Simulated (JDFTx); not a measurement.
# NiO2 (C2/m) in JDFTx: reference runs

Reference runs on NiO2: the cell as given.

All numbers are computed with JDFTx 1.7.0 (patched build); they aren't measurements. Logs are shortened: lines on timing, memory, paths and dates and some standing lists are left out, and cuts for length are marked. The log counts tension as positive stress, the text compression.

## (1) The structure

The structure is monoclinic, space group C2/m (No. 12). The conventional cell has a = 4.875 Å, b = 2.814 Å, c = 4.802 Å, α = 90.00°, β = 109.55°, γ = 90.00°. Ni (site symmetry 2/m) is surrounded by 6 O at 1.92 to 1.95 Å. O (site symmetry m) is surrounded by 3 Ni at 1.92 to 1.95 Å.

## (2) Single point, PBEsol, collinear spin, ferromagnetic start

Contents of NiO2.in:

```
lattice \
    4.6065853740     4.6065853740    -3.0373989030 \
   -2.6589391437     2.6589391437     0.0000000000 \
    0.0000000000     0.0000000000     8.5515884735
coords-type Lattice
ion Ni     0.0000000000     0.0000000000     0.0000000000 1
ion O      0.2620000000     0.2620000000     0.7690000000 1
ion O      0.7380000000     0.7380000000     0.2310000000 1

ion-species pseudo/Ni.upf
ion-species pseudo/O.upf
elec-cutoff 49 392
elec-ex-corr gga-PBEsol
kpoint-folding 11 11 6
elec-smearing Fermi 0.0018374661
elec-n-bands 22
spintype z-spin
initial-magnetic-moments Ni 1
elec-initial-magnetization 1 no
electronic-SCF nIterations 100 energyDiffThreshold 1e-09
electronic-minimize nIterations 30 energyDiffThreshold 1e-7
converge-empty-states yes
forces-output-coords Cartesian

dump-name run.$VAR
dump End Ecomponents EigStats BandEigs Kpoints Forces Stress
```

Potentials or basis: PseudoDojo-SR-PBEsol-0.4.1-standard with smoothed tails.

The run is started by

```bash
$ jdftx -c 1 -i NiO2.in -o NiO2.out
```

What it wrote:

```text
*************** JDFTx 1.7.0 (patched build) ***************

Input parsed successfully to the following command list (including defaults):
[... the input with its defaults ...]

---------- Setting up symmetries ----------

Non-trivial transmission matrix:
[   1   0   0  ]
[  -1   1   0  ]
[   0   0   1  ]
with reduced lattice vectors:
[      0.000000      4.606585     -3.037399  ]
[     -5.317878      2.658939      0.000000  ]
[      0.000000      0.000000      8.551588  ]

Found 4 point-group symmetries of the bravais lattice
Found 4 space-group symmetries with basis
Applied RMS atom displacement 0 bohrs to make symmetries exact.

---------- Initializing the Grid ----------
R =
[      4.60659      4.60659      -3.0374  ]
[     -2.65894      2.65894            0  ]
[            0            0      8.55159  ]
unit cell volume = 209.49
G =
[   0.681979   -1.18152   0.242229  ]
[   0.681979    1.18152   0.242229  ]
[         -0          0   0.734739  ]
Minimum fftbox size, Smin = [  48  48  84  ]
Chosen fftbox size, S = [  48  48  84  ]

---------- Initializing tighter grid for wavefunction operations ----------
R =
[      4.60659      4.60659      -3.0374  ]
[     -2.65894      2.65894            0  ]
[            0            0      8.55159  ]
unit cell volume = 209.49
G =
[   0.681979   -1.18152   0.242229  ]
[   0.681979    1.18152   0.242229  ]
[         -0          0   0.734739  ]
Minimum fftbox size, Smin = [  36  36  60  ]
Chosen fftbox size, S = [  36  36  60  ]

---------- Exchange Correlation functional ----------
Initalized PBEsol GGA exchange.
Initalized PBEsol GGA correlation.

---------- Setting up pseudopotentials ----------
Width of ionic core gaussian charges (only for fluid interactions / plotting) set to 0

Reading pseudopotential file 'pseudo/Ni.upf':
  'Ni' pseudopotential, 'PBESOL' functional
  Generated using ONCVPSP code by D. R. Hamann
  18 valence electrons, 4 orbitals, 6 projectors, 1001 radial grid points, with lMax = 2
    3S    l: 0   occupation:  2.0   eigenvalue: -4.070998
[... 36 lines left out ...]
O pseudo-atom occupations:   s ( 2 )  p ( 4 )
	FillingsUpdate:  mu: +0.995755493  nElectrons: 30.000000  magneticMoment: [ Abs: 0.07807  Tot: +0.03468 ]
LCAOMinimize: Iter:   0  F: -189.7802008213703004  |grad|_K:  6.467e-03  alpha:  1.000e+00
	FillingsUpdate:  mu: +0.979763351  nElectrons: 30.000000  magneticMoment: [ Abs: 0.08130  Tot: +0.04940 ]
LCAOMinimize: Iter:   1  F: -191.1125368693626854  |grad|_K:  6.302e-03  alpha:  1.454e-01  linmin: -8.199e-02  cgtest:  8.125e-01
LCAOMinimize: 	Wrong curvature in test step, increasing alphaT to 4.362159e-01.
[... 36 lines of inner loops ...]
LCAOMinimize: Iter:  14  F: -195.8521103123885041  |grad|_K:  1.079e-06  alpha:  8.215e-01  linmin: -2.439e-04  cgtest:  2.649e-04
	FillingsUpdate:  mu: +0.308906642  nElectrons: 30.000000  magneticMoment: [ Abs: 0.01063  Tot: -0.00001 ]
LCAOMinimize: Iter:  15  F: -195.8521103315884773  |grad|_K:  4.971e-07  alpha:  1.669e-01  linmin:  4.740e-05  cgtest: -1.214e-03
LCAOMinimize: Converged (|Delta F|<1.000000e-06 for 2 iters).

-------- Electronic minimization -----------
Will mix electronic density at each iteration.
	FillingsUpdate:  mu: +0.308906642  nElectrons: 30.000000  magneticMoment: [ Abs: 0.01063  Tot: -0.00001 ]
	FillingsUpdate:  mu: +0.304284365  nElectrons: 30.000000  magneticMoment: [ Abs: 0.01063  Tot: -0.00001 ]
SCF: Cycle:  0   F: -195.930504070290567   dF: -7.839e-02   |Residual|: 1.864e-01   |deigs|: 8.287e-02
	FillingsUpdate:  mu: +0.286084308  nElectrons: 30.000000  magneticMoment: [ Abs: 0.00237  Tot: +0.00000 ]
SCF: Cycle:  1   F: -195.954304151956620   dF: -2.380e-02   |Residual|: 7.554e-02   |deigs|: 1.681e-02
	FillingsUpdate:  mu: +0.276271246  nElectrons: 30.000000  magneticMoment: [ Abs: 0.00083  Tot: +0.00000 ]
SCF: Cycle:  2   F: -195.937711259516931   dF: +1.659e-02   |Residual|: 1.049e-01   |deigs|: 1.340e-02
	FillingsUpdate:  mu: +0.283550703  nElectrons: 30.000000  magneticMoment: [ Abs: 0.00054  Tot: +0.00000 ]
SCF: Cycle:  3   F: -195.958555855555034   dF: -2.084e-02   |Residual|: 2.891e-02   |deigs|: 1.050e-02
	FillingsUpdate:  mu: +0.288450615  nElectrons: 30.000000  magneticMoment: [ Abs: 0.00088  Tot: -0.00000 ]
SCF: Cycle:  4   F: -195.958928808173397   dF: -3.730e-04   |Residual|: 1.420e-02   |deigs|: 4.939e-03
	FillingsUpdate:  mu: +0.286598897  nElectrons: 30.000000  magneticMoment: [ Abs: 0.00032  Tot: -0.00000 ]
SCF: Cycle:  5   F: -195.959044175191025   dF: -1.154e-04   |Residual|: 3.152e-03   |deigs|: 1.860e-03
	FillingsUpdate:  mu: +0.286891654  nElectrons: 30.000000  magneticMoment: [ Abs: 0.00054  Tot: +0.00000 ]
SCF: Cycle:  6   F: -195.959050036788170   dF: -5.862e-06   |Residual|: 1.294e-03   |deigs|: 4.119e-04
	FillingsUpdate:  mu: +0.287069675  nElectrons: 30.000000  magneticMoment: [ Abs: 0.00036  Tot: +0.00000 ]
SCF: Cycle:  7   F: -195.959051842069869   dF: -1.805e-06   |Residual|: 8.505e-04   |deigs|: 1.920e-04
	FillingsUpdate:  mu: +0.287231174  nElectrons: 30.000000  magneticMoment: [ Abs: 0.00027  Tot: +0.00000 ]
SCF: Cycle:  8   F: -195.959052314618333   dF: -4.725e-07   |Residual|: 1.372e-04   |deigs|: 1.723e-04
	FillingsUpdate:  mu: +0.287243011  nElectrons: 30.000000  magneticMoment: [ Abs: 0.00004  Tot: -0.00000 ]
SCF: Cycle:  9   F: -195.959052350845383   dF: -3.623e-08   |Residual|: 9.249e-05   |deigs|: 1.382e-05
	FillingsUpdate:  mu: +0.287237359  nElectrons: 30.000000  magneticMoment: [ Abs: 0.00003  Tot: +0.00000 ]
SCF: Cycle: 10   F: -195.959052358587485   dF: -7.742e-09   |Residual|: 8.392e-05   |deigs|: 7.805e-06
	FillingsUpdate:  mu: +0.287245174  nElectrons: 30.000000  magneticMoment: [ Abs: 0.00002  Tot: +0.00000 ]
SCF: Cycle: 11   F: -195.959052364428970   dF: -5.841e-09   |Residual|: 8.378e-06   |deigs|: 1.024e-05
	FillingsUpdate:  mu: +0.287247217  nElectrons: 30.000000  magneticMoment: [ Abs: 0.00000  Tot: +0.00000 ]
SCF: Cycle: 12   F: -195.959052364990953   dF: -5.620e-10   |Residual|: 6.431e-06   |deigs|: 4.555e-06
	FillingsUpdate:  mu: +0.287246366  nElectrons: 30.000000  magneticMoment: [ Abs: 0.00000  Tot: +0.00000 ]
SCF: Cycle: 13   F: -195.959052365149290   dF: -1.583e-10   |Residual|: 1.639e-06   |deigs|: 3.504e-06
SCF: Converged (|Delta E|<1.000000e-09 for 2 iters).

Setting wave functions to eigenvectors of Hamiltonian
Converging empty states (this may take a while): |deigs|: 4.794e-05

# Stress tensor in Cartesian coordinates [Eh/a0^3]:
[  0.000552518            0 -7.08692e-05  ]
[            0  0.000519449            0  ]
[ -7.08692e-05            0  0.000723093  ]

# Ionic positions in lattice coordinates:
ion Ni   0.000000000000000   0.000000000000000   0.000000000000000 1
ion O   0.262000000000000   0.262000000000000   0.769000000000000 1
ion O   0.738000000000000   0.738000000000000   0.231000000000000 1

# Forces in Cartesian coordinates:
force Ni  -0.000000000000000  -0.000000000000000  -0.000000000000000 1
force O  -0.003845667696711  -0.000000000000000   0.041391630211033 1
force O   0.003845667696711   0.000000000000000  -0.041391630211033 1

# Energy components:
   Eewald =     -103.4702896380827895
       EH =       80.8772997010588028
     Eloc =     -217.3753132232577912
      Enl =      -31.2567998936324223
      Exc =      -29.2037810747316549
 Exc_core =        4.5692577462046335
       KE =       99.9005756951983699
-------------------------------------
     Etot =     -195.9590506872428364
       TS =        0.0000016779064665
-------------------------------------
        F =     -195.9590523651492902

IonicMinimize: Iter:   0  F: -195.959052365149290  |grad|_K:  1.960e-02
IonicMinimize: None of the convergence criteria satisfied after 0 iterations.

#--- Lowdin population analysis ---
# oxidation-state Ni +1.304
# magnetic-moments Ni +0.000
# oxidation-state O -0.588 -0.588
# magnetic-moments O -0.000 -0.000

Dumping 'run.eigStats' ...
	eMin: -3.538449 at state 2 ( [ +0.000000 +0.000000 +0.333333 ] spin 1 )
	HOMO: +0.274365 at state 299 ( [ +0.181818 +0.181818 +0.500000 ] spin -1 )
	mu  : +0.287246
	LUMO: +0.296606 at state 141 ( [ +0.272727 +0.272727 +0.500000 ] spin 1 )
	eMax: +1.010575 at state 36 ( [ +0.090909 +0.090909 +0.333333 ] spin 1 )
	HOMO-LUMO gap: +0.022241
	Optical gap  : +0.027676 at state 141 ( [ +0.272727 +0.272727 +0.500000 ] spin 1 )
Done!
```

Wall time 17 min (1 thread of Intel Xeon 6975P-C (Granite Rapids), shared host); peak memory 1.5 GiB.

Results:

- Free energy: -5332.3175 eV
- Pressure: -17.6 GPa
- Largest force: 2.138 eV/Å
- Band gap on the k mesh: 0.61 eV, indirect (least direct gap 0.75 eV)
- Net moment: 0.00 μB per cell
- Absolute moment: 0.00 μB per cell
- Loewdin charges: Ni +1.30; O -0.59 e

Forces in eV/Å, atoms in the order of the input:
```
Ni   0.000  0.000  0.000
O   -0.198  0.000  2.128
O    0.198  0.000 -2.128
```

Stress tensor (GPa, compression positive):
```
-16.26   0.00   2.08
  0.00 -15.28   0.00
  2.08   0.00 -21.27
```

Caveat: the starting moments collapsed, and a magnetic state may lie lower; so large a pressure means that the cell lies far from this level's equilibrium, or that cutoff or potentials fall short; an odd mesh through Γ misses points on the zone boundary, where band edges often lie; forces of over 1 eV/Å show positions far from the minimum, so gaps and moduli don't describe the material at rest.
